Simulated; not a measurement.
Level of theory: DFT PBE, scalar-relativistic, plane waves, PAW. All cells share a 420 eV cutoff and Γ-centred k meshes spaced about 0.3 Å⁻¹ or finer (0.25 for metals, 2π included). Collinear spin where magnetic atoms keep a moment.

Temperature and zero-point effects are left out.

Compare these two cells of VF₃, each relaxed at this level.

1. (ferromagnetic moments up to 1.5 μB)

```xyz
8
Lattice="2.6472 1.5284 4.4977 -2.6472 1.5284 4.4977 0.0000 -3.0567 4.4977" Properties=species:S:1:pos:R:3 pbc="T T T"
V     0.0000    0.0000    0.0000
V     0.0000    0.0000    6.7466
F     1.1129    1.1290    5.6221
F     0.4213   -1.5284    5.6221
F    -1.5343    0.3993    5.6221
F    -1.1129   -1.1290    7.8710
F    -0.4213    1.5284    7.8710
F     1.5343   -0.3993    7.8710
```

2. (ferromagnetic moments up to 1.5 μB)

```xyz
4
Lattice="-1.5405 1.9189 4.8016 1.5405 -1.9189 4.8016 1.5405 1.9189 -4.8016" Properties=species:S:1:pos:R:3 pbc="T T T"
V     0.0000    0.0000    4.8016
F     1.5405    0.0000    3.5674
F     0.0000    1.9189    1.2341
F     1.5405    0.0000    0.0000
```

Problem. Which form is favoured at zero pressure, and by what margin per atom?

Solution. Cell 1 is lower, by 63 meV/atom. Cell 1 has the AlF3 type, space group R-3c (No. 167), 13.6 Å³/atom and no gap on its mesh; cell 2 has space group Immm (No. 71), 14.2 Å³/atom and no gap. In cell 1, V is surrounded by 6 F at 1.94 Å; around F lie 2 V at 1.94 Å. In cell 2, around V lie 6 F at 1.92–1.97 Å; around F on a site of symmetry mm2 lie 2 V at 1.97 Å; F on a site of symmetry mmm has 2 V at 1.92 Å. Both come from trial cells of a structure search. Cell 1 has the structure into which a cell as deposited in COD relaxes.

No dispersion correction is applied, so the spacing and binding between layers, chains or molecules are poorly described (Immm), and this can change margins and order among such cells. No Hubbard U is applied to the open shell of V. Another magnetic order may lie lower. In such compounds a missing gap is often an artefact of a semilocal functional without U, since the open shell pins the Fermi level. With atoms moved at random, cell 1 came back. Cell 2 had no clear such test and can be a saddle point.

Wall times, where recorded: PBE cell relaxation (4 runs, 4 to 8 atoms), 45 to 73 s each on one thread; PBE phonon run, 6.5 min on 3 threads. They ran on AMD EPYC 9R45 (Zen 5). Launch command of the longest: `dft run input.yaml --threads 3 --pin off --max-ram 7680MiB --backend cpu --events-out ev --progress --plain --runs-dir out`. This isn't a like-for-like benchmark. The hosts were shared, so the times are rough. The program was a development build.
